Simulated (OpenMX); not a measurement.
# In (P-1) in OpenMX: convergence with ElectronicTemperature

Aim: find how far ElectronicTemperature must go before the results for In settle, at PBE. This setting moves, with any that are tied to it; all else stays.

Everything below comes from runs of OpenMX 3.8.5. Logs are shortened: lines on timing, memory, paths and dates and some standing lists are left out, and cuts for length are marked.

## 1. The cell of the first run

The typed cell holds 2 atoms: a = 3.335 Å, b = 3.335 Å, c = 5.509 Å, α = 90.00°, β = 90.00°, γ = 120.00°.

This isn't the form of In at room conditions, which is tetragonal.

The cell isn't the ideal one: atoms moved at random, drawn with an rms of 0.02 Å.

## 2. With ElectronicTemperature 3000 K

The input, In.dat:

```
System.CurrrentDirectory             ./
System.Name                          In
DATA.PATH                            ./DFT_DATA13
level.of.stdout                      1
level.of.fileout                     0
Species.Number                       1
<Definition.of.Atomic.Species
  In  In7.0-s3p2d1           In_PBE13
Definition.of.Atomic.Species>

Atoms.Number                         2
Atoms.SpeciesAndCoordinates.Unit     AU
<Atoms.SpeciesAndCoordinates
    1  In    3.1495908723    1.8323076855    7.8412471925   6.500  6.500
    2  In    0.0112164603    3.6233312955    2.6093973618   6.500  6.500
Atoms.SpeciesAndCoordinates>

Atoms.UnitVectors.Unit               AU
<Atoms.UnitVectors
     6.3031527308    0.0000000000    0.0000000000
    -3.1515763654    5.4586903889    0.0000000000
     0.0000000000    0.0000000000   10.4107713002
Atoms.UnitVectors>

scf.XcType                           GGA-PBE
scf.SpinPolarization                 off
scf.ElectronicTemperature            3000.0
scf.energycutoff                     500.0
scf.maxIter                          100
scf.EigenvalueSolver                 band
scf.Kgrid                            7 7 5
scf.Mixing.Type                      rmm-diisk
scf.Init.Mixing.Weight               0.05
scf.Min.Mixing.Weight                0.001
scf.Max.Mixing.Weight                0.3
scf.Mixing.History                   25
scf.Mixing.StartPulay                8
scf.criterion                        1.0e-8
scf.stress.tensor                    on
MD.Type                              nomd
```

Potentials or basis: OpenMX 2013 PBE set, In7.0-s3p2d1, grid cutoff 500 Ry.

Started as:

```bash
openmx In.dat -nt 1 > In.std
```

It took 40 s on 1 thread of Arm Neoverse V1, shared host; peak memory 0.76 GiB.

Results:

| Property | Result |
| --- | --- |
| Free energy | -3127.3790 eV |
| Pressure | 2.1 GPa |
| Largest force | 0.039 eV/Å |
| Band gap on the k mesh | none (metal or under the smearing width) |

## 3. With ElectronicTemperature 2000 K

Changes to In.dat since step 2:

```diff
@@ -26,3 +26,3 @@
 scf.SpinPolarization                 off
-scf.ElectronicTemperature            3000.0
+scf.ElectronicTemperature            2000.0
 scf.energycutoff                     500.0
```

Potentials or basis: OpenMX 2013 PBE set, In7.0-s3p2d1, grid cutoff 500 Ry.

Started as:

```bash
openmx In.dat -nt 1 > In.std
```

It took 39 s on 1 thread of Arm Neoverse V1, shared host; peak memory 0.76 GiB.

Results:

| Property | Result |
| --- | --- |
| Free energy | -3127.3193 eV |
| Pressure | 1.9 GPa |
| Largest force | 0.039 eV/Å |
| Band gap on the k mesh | none (metal or under the smearing width) |

## 4. With ElectronicTemperature 1200 K

Changes to In.dat since step 3:

```diff
@@ -26,3 +26,3 @@
 scf.SpinPolarization                 off
-scf.ElectronicTemperature            2000.0
+scf.ElectronicTemperature            1200.0
 scf.energycutoff                     500.0
```

Started as:

```bash
openmx In.dat -nt 1 > In.std
```

It took 39 s on 1 thread of Arm Neoverse V1, shared host; peak memory 0.76 GiB.

What came out:

| Property | Result |
| --- | --- |
| Free energy | -3127.2873 eV |
| Pressure | 1.8 GPa |
| Largest force | 0.041 eV/Å |
| Band gap on the k mesh | none (metal or under the smearing width) |

## 5. With ElectronicTemperature 800 K

Changes to In.dat since step 4:

```diff
@@ -26,3 +26,3 @@
 scf.SpinPolarization                 off
-scf.ElectronicTemperature            1200.0
+scf.ElectronicTemperature            800.0
 scf.energycutoff                     500.0
```

Started as:

```bash
openmx In.dat -nt 1 > In.std
```

Run time: 39 s. Hardware: 1 thread of Arm Neoverse V1, shared host; peak memory 0.76 GiB.

What came out:

```yaml
Free_energy: -3127.2771 eV
Pressure: 1.7 GPa
Largest_force: 0.042 eV/Å
Band_gap_on_the_k_mesh: none (metal or under the smearing width)
```

## 6. With ElectronicTemperature 500 K

Changes to In.dat since step 5:

```diff
@@ -26,3 +26,3 @@
 scf.SpinPolarization                 off
-scf.ElectronicTemperature            800.0
+scf.ElectronicTemperature            500.0
 scf.energycutoff                     500.0
```

Potentials or basis: OpenMX 2013 PBE set, In7.0-s3p2d1, grid cutoff 500 Ry.

Started as:

```bash
openmx In.dat -nt 1 > In.std
```

Run time: 39 s. Hardware: 1 thread of Arm Neoverse V1, shared host; peak memory 0.76 GiB.

Results:

| Item | Value |
| --- | --- |
| Free energy | -3127.2720 eV |
| Pressure | 1.6 GPa |
| Largest force | 0.043 eV/Å |
| Band gap on the k mesh | none (metal or under the smearing width) |

## 7. With ElectronicTemperature 300 K

Changes to In.dat since step 6:

```diff
@@ -26,3 +26,3 @@
 scf.SpinPolarization                 off
-scf.ElectronicTemperature            500.0
+scf.ElectronicTemperature            300.0
 scf.energycutoff                     500.0
```

Started as:

```bash
openmx In.dat -nt 1 > In.std
```

Run time: 39 s. Hardware: 1 thread of Arm Neoverse V1, shared host; peak memory 0.76 GiB.

What came out:

```yaml
Free_energy: -3127.2696 eV
Pressure: 1.6 GPa
Largest_force: 0.042 eV/Å
Band_gap_on_the_k_mesh: none (metal or under the smearing width)
```

## 8. With ElectronicTemperature 150 K

Changes to In.dat since step 7:

```diff
@@ -26,3 +26,3 @@
 scf.SpinPolarization                 off
-scf.ElectronicTemperature            300.0
+scf.ElectronicTemperature            150.0
 scf.energycutoff                     500.0
```

Started as:

```bash
openmx In.dat -nt 1 > In.std
```

Wall time 39 s (1 thread of Arm Neoverse V1, shared host); peak memory 0.76 GiB.

Results:

* Free energy: -3127.2680 eV
* Pressure: 1.6 GPa
* Largest force: 0.041 eV/Å
* Band gap on the k mesh: none (metal or under the smearing width)

## 9. With ElectronicTemperature 75 K

Changes to In.dat since step 8:

```diff
@@ -26,3 +26,3 @@
 scf.SpinPolarization                 off
-scf.ElectronicTemperature            150.0
+scf.ElectronicTemperature            75.0
 scf.energycutoff                     500.0
```

Potentials or basis: OpenMX 2013 PBE set, In7.0-s3p2d1, grid cutoff 500 Ry.

Started as:

```bash
openmx In.dat -nt 1 > In.std
```

In.out:

```text
Required cutoff energy (Ryd) for 3D-grids = 500.0000
      Used cutoff energy (Ryd) for 3D-grids = 529.9596, 529.9596, 512.2199
  Num. of grids of a-, b-, and c-axes = 40, 40, 75

  Num.Grid1.    40
  Num.Grid2.    40
  Num.Grid3.    75

  Cell_Volume =    358.202983693273 (Bohr^3)
  GridVol     =      0.002985024864 (Bohr^3)
  Cell vectors (bohr) of the grid cell (gtv)
    gtv_a =  0.157578818270,  0.000000000000,  0.000000000000
    gtv_b = -0.078789409135,  0.136467259723,  0.000000000000
    gtv_c =  0.000000000000,  0.000000000000,  0.138810284003
    |gtv_a| =  0.157578818270
    |gtv_b| =  0.157578818272
    |gtv_c| =  0.138810284003

***********************************************************

***********************************************************
                  SCF history at MD= 1
***********************************************************

   SCF=   1  NormRD=  1.000000000000  Uele= -14.541351370023
   SCF=   2  NormRD=  0.278146076361  Uele= -14.564915188976
   SCF=   3  NormRD=  0.263591918408  Uele= -14.584690732368
   SCF=   4  NormRD=  0.187318658491  Uele= -14.688361067974
   SCF=   5  NormRD=  0.133273050760  Uele= -14.761793725290
   SCF=   6  NormRD=  0.094931368361  Uele= -14.813844210540
   SCF=   7  NormRD=  0.067699118922  Uele= -14.850761392850
   SCF=   8  NormRD=  0.048335362055  Uele= -14.876960139274
   SCF=   9  NormRD=  0.001698792683  Uele= -14.941505541261
   SCF=  10  NormRD=  0.000150289064  Uele= -14.941400910016
   SCF=  11  NormRD=  0.000015661546  Uele= -14.941404222766
   SCF=  12  NormRD=  0.000001582576  Uele= -14.941406228386
   SCF=  13  NormRD=  0.000000354533  Uele= -14.941406070131
   SCF=  14  NormRD=  0.000000065547  Uele= -14.941406029711
   SCF=  15  NormRD=  0.000000010321  Uele= -14.941406016554
   SCF=  16  NormRD=  0.000000000972  Uele= -14.941406014921

***********************************************************
        Total energy (Hartree) at MD = 1
***********************************************************

  Uele.        -14.941406014921

  Ukin.         89.930220961705
  UH0.       -1094.384110192323
  UH1.           0.001806004232
  Una.         -69.979954565083
  Unl.         -14.314648893300
  Uxc0.         -8.862961373852
  Uxc1.         -8.862961373852
  Ucore.       991.547686164461
  Uhub.          0.000000000000
  Ucs.           0.000000000000
  Uzs.           0.000000000000
  Uzo.           0.000000000000
  Uef.           0.000000000000
  UvdW           0.000000000000
  Utot.       -114.924923268011

  Note:
[... 19 lines left out ...]
  (see also PRB 72, 045121(2005) for the energy contributions)

  Chemical potential (Hartree)      -0.134715295066

***********************************************************
           Eigenvalues (Hartree) of SCF KS-eq.
***********************************************************

   Chemical Potential (Hatree) =  -0.13471529506572
   Number of States            =  25.99999999999993
   Eigenvalues
              Up-spin           Down-spin

   kloop=0
   k1=  -0.42857 k2=  -0.42857 k3=  -0.40000

    1   -0.67224094210296  -0.67224094210296
    2   -0.67202693641555  -0.67202693641555
    3   -0.66982071372483  -0.66982071372483
    4   -0.66961313121167  -0.66961313121167
    5   -0.66568135144402  -0.66568135144402
    6   -0.66217194767733  -0.66217194767733
[... 12 lines left out ...]
   19    0.61319014829736   0.61319014829736
   20    0.62029186798546   0.62029186798546
   [... 8 higher levels ...]

   kloop=1
   k1=  -0.42857 k2=  -0.42857 k3=  -0.20000

    1   -0.67341140405083  -0.67341140405083
    2   -0.67229614285919  -0.67229614285919
    3   -0.66860506073939  -0.66860506073939
    4   -0.66798163219982  -0.66798163219982
    5   -0.66676466489193  -0.66676466489193
    6   -0.66206851705327  -0.66206851705327
[... 12 lines left out ...]
   19    0.59544243291884   0.59544243291884
   20    0.61724123435745   0.61724123435745
   [... 8 higher levels ...]

   [... 120 further k-points ...]

   kloop=122
   k1=   0.00000 k2=  -0.00000 k3=   0.00000

    1   -0.67200046527142  -0.67200046527142
    2   -0.66964683375432  -0.66964683375432
    3   -0.66857850679615  -0.66857850679615
    4   -0.66812923908458  -0.66812923908458
    5   -0.66752949081002  -0.66752949081002
    6   -0.66701982356075  -0.66701982356075
[... 12 lines left out ...]
   19    0.70341406651513   0.70341406651513
   20    0.77447506258487   0.77447506258487
   [... 8 higher levels ...]

***********************************************************
                   Mulliken populations
***********************************************************

  Total spin moment (muB)   0.000000000

                    Up spin      Down spin     Sum           Diff
      1   In      6.500000000  6.500000000  13.000000000   0.000000000
      2   In      6.500000000  6.500000000  13.000000000   0.000000000

 Sum of MulP: up   =    13.00000 down          =    13.00000
              total=    26.00000 ideal(neutral)=    26.00000

  Decomposed Mulliken populations

    1   In          Up spin      Down spin     Sum           Diff
            multiple
  s           0    0.822919283  0.822919283   1.645838566   0.000000000
   sum over m      0.822919283  0.822919283   1.645838566   0.000000000
  s           1    0.008583035  0.008583035   0.017166069   0.000000000
   sum over m      0.008583035  0.008583035   0.017166069   0.000000000
  s           2    0.000058706  0.000058706   0.000117411   0.000000000
   sum over m      0.000058706  0.000058706   0.000117411   0.000000000
   sum over m+mul  0.831561023  0.831561023   1.663122047   0.000000000
  px          0    0.238566550  0.238566550   0.477133100   0.000000000
  py          0    0.237321532  0.237321532   0.474643064   0.000000000
  pz          0    0.239246175  0.239246175   0.478492351   0.000000000
   sum over m      0.715134257  0.715134257   1.430268514   0.000000000
  px          1   -0.013791754 -0.013791754  -0.027583507   0.000000000
  py          1   -0.013691003 -0.013691003  -0.027382006   0.000000000
  pz          1   -0.013100150 -0.013100150  -0.026200299   0.000000000
   sum over m     -0.040582906 -0.040582906  -0.081165812   0.000000000
   sum over m+mul  0.674551351  0.674551351   1.349102702   0.000000000
  d3z^2-r^2   0    0.998706203  0.998706203   1.997412407   0.000000000
  dx^2-y^2    0    0.998746969  0.998746969   1.997493938   0.000000000
  dxy         0    0.998739959  0.998739959   1.997479919   0.000000000
  dxz         0    0.998839264  0.998839264   1.997678528   0.000000000
  dyz         0    0.998855230  0.998855230   1.997710459   0.000000000
   sum over m      4.993887626  4.993887626   9.987775252   0.000000000
   sum over m+mul  4.993887626  4.993887626   9.987775252   0.000000000

    2   In          Up spin      Down spin     Sum           Diff
            multiple
  s           0    0.822919283  0.822919283   1.645838566   0.000000000
   sum over m      0.822919283  0.822919283   1.645838566   0.000000000
  s           1    0.008583035  0.008583035   0.017166069   0.000000000
   sum over m      0.008583035  0.008583035   0.017166069   0.000000000
  s           2    0.000058706  0.000058706   0.000117411   0.000000000
   sum over m      0.000058706  0.000058706   0.000117411   0.000000000
   sum over m+mul  0.831561023  0.831561023   1.663122047   0.000000000
  px          0    0.238566550  0.238566550   0.477133100   0.000000000
  py          0    0.237321532  0.237321532   0.474643064   0.000000000
  pz          0    0.239246175  0.239246175   0.478492351   0.000000000
   sum over m      0.715134257  0.715134257   1.430268514   0.000000000
  px          1   -0.013791754 -0.013791754  -0.027583507   0.000000000
  py          1   -0.013691003 -0.013691003  -0.027382006   0.000000000
  pz          1   -0.013100150 -0.013100150  -0.026200299   0.000000000
   sum over m     -0.040582906 -0.040582906  -0.081165812   0.000000000
   sum over m+mul  0.674551351  0.674551351   1.349102702   0.000000000
  d3z^2-r^2   0    0.998706203  0.998706203   1.997412407   0.000000000
  dx^2-y^2    0    0.998746969  0.998746969   1.997493938   0.000000000
  dxy         0    0.998739959  0.998739959   1.997479919   0.000000000
  dxz         0    0.998839264  0.998839264   1.997678528   0.000000000
  dyz         0    0.998855230  0.998855230   1.997710459   0.000000000
   sum over m      4.993887626  4.993887626   9.987775252   0.000000000
   sum over m+mul  4.993887626  4.993887626   9.987775252   0.000000000

***********************************************************
       xyz-coordinates (Ang) and forces (Hartree/Bohr)
***********************************************************

<coordinates.forces
  2
    1    In     1.66669   0.96962   4.14941  -0.000005523317 -0.000102310168 -0.000774947849
    2    In     0.00594   1.91738   1.38083   0.000005523317  0.000102310168  0.000774947849
coordinates.forces>

***********************************************************
       Fractional coordinates of the final structure
***********************************************************

     1     In     0.66751900000516   0.33566800000709   0.75318599999881
     2     In     0.33366600000143   0.66377299999793   0.25064400000314
```

It took 41 s on 1 thread of Arm Neoverse V1, shared host; peak memory 0.76 GiB.

What came out:

- Free energy: -3127.2672 eV
- Pressure: 1.6 GPa
- Largest force: 0.040 eV/Å
- Band gap on the k mesh: none (metal or under the smearing width)

## 10. The series at a glance

| ElectronicTemperature | energy less the tightest run, at zero smearing (meV/atom) | pressure (GPa) | largest force (eV/Å) | SCF cycles | CPU time (s) | peak memory (GiB) |
| --- | --- | --- | --- | --- | --- | --- |
| 3000 K | -3.22 | 2.10 | 0.039 | 15 | 40 | 0.76 |
| 2000 K | -1.74 | 1.91 | 0.039 | 15 | 39 | 0.76 |
| 1200 K | -1.04 | 1.75 | 0.041 | 15 | 39 | 0.76 |
| 800 K | -1.02 | 1.67 | 0.042 | 15 | 39 | 0.76 |
| 500 K | -0.90 | 1.63 | 0.043 | 15 | 39 | 0.76 |
| 300 K | -0.55 | 1.63 | 0.042 | 15 | 39 | 0.76 |
| 150 K | -0.18 | 1.62 | 0.041 | 15 | 39 | 0.76 |
| 75 K | 0.00 | 1.63 | 0.040 | 16 | 41 | 0.76 |

Against the tightest run, the energy stays within 1 meV/atom from 500 K on; the pressure stays within 0.1 GPa from 800 K on; the largest force stays within 0.005 eV/Å from 3000 K on. The tightest run that finished is the yardstick and may itself not be fully converged.

Caveats: the basis of atomic orbitals isn't converged, which shifts pressures, moduli and gaps.
